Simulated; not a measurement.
A run of the program is set up as follows.

Contents of input.yaml:

```yaml
crystal:
  lattice:
    - [7.17865, -2.00995, 0.0]
    - [7.17865, 2.00995, 0.0]
    - [-0.8811692412, 0.0, 9.859702925]
  atoms:
    - { symbol: Te, position: [0.6256, 0.6256, 0.9645] }
    - { symbol: Te, position: [0.3744, 0.3744, 0.0355] }
    - { symbol: Te, position: [0.2223, 0.2223, 0.661] }
    - { symbol: Te, position: [0.7777, 0.7777, 0.339] }
    - { symbol: Te, position: [0.9711, 0.9711, 0.7132] }
    - { symbol: Te, position: [0.0289, 0.0289, 0.2868] }
    - { symbol: As, position: [0.3867, 0.3867, 0.5594] }
    - { symbol: As, position: [0.6133, 0.6133, 0.4406] }
    - { symbol: As, position: [0.7974, 0.7974, 0.8592] }
    - { symbol: As, position: [0.2026, 0.2026, 0.1408] }
hamiltonian:
  xc: r2scan
  pseudopotentials: { kind: paw }
kpoints:
  mp_grid: { grid: [7, 7, 3] }
scf:
  occupations: { method: fermi_dirac, width: 0.05 }
output:
  forces: true
  stress: true
  eigenvalues: true
relax:
  f_tol: 0.01
  max_steps: 40
  cell: { stress_tol: 0.05 }
```

Potentials or basis: built-in PAW.

Run with:

```sh
$ dft run input.yaml --threads 4 --pin off --max-ram 11264MiB --backend cpu --events-out ev --progress --plain --runs-dir out
```

Question: Estimate the relaxed volume.

Answer: 30.72 Å³/atom.

Question: What does it give for the band gap on the k mesh?

Answer: 0.57 eV, indirect (least direct gap 0.68 eV).

Question: Predict the space group after relaxing (to 0.05 Å).

Answer: C2/m (No. 12).

Question: Predict the relaxed cell.

Answer: a = 7.777 Å, b = 7.777 Å, c = 10.169 Å, α = 93.99°, β = 93.99°, γ = 30.05°.

Final structure:
```
Te As
1.0
     7.51074   -2.01610    0.06943
     7.51074    2.01610    0.06943
    -0.82658    0.00000   10.13492
Te As
6 4
Direct
  0.63190 0.63190 0.97168
  0.36810 0.36810 0.02832
  0.22244 0.22244 0.66745
  0.77756 0.77756 0.33255
  0.95967 0.95967 0.71104
  0.04033 0.04033 0.28896
  0.37872 0.37872 0.56620
  0.62128 0.62128 0.43380
  0.79253 0.79253 0.85899
  0.20747 0.20747 0.14101
```

Caveat: odd divisions of the mesh miss points on the zone boundary, where band edges often lie, so the gap on the mesh can be too wide; the plane-wave basis is chosen anew once the cell has moved, so the energies of steps on either side of that aren't comparable; spin-orbit coupling is left out, which moves the levels of the heavy elements; the PAW data sets come from PBE, with cores solved anew for the run's functional, which leaves a small shift of forces and pressure. A k mesh can miss the band edges.

Run time: the r2SCAN cell relaxation behind this (10 atoms in its input) took 2.4 min of wall time on 4 threads of Intel Xeon 6975P-C (Granite Rapids), with a peak memory of 2.7 GiB. The host was shared, so the time is rough. The program was a development build.
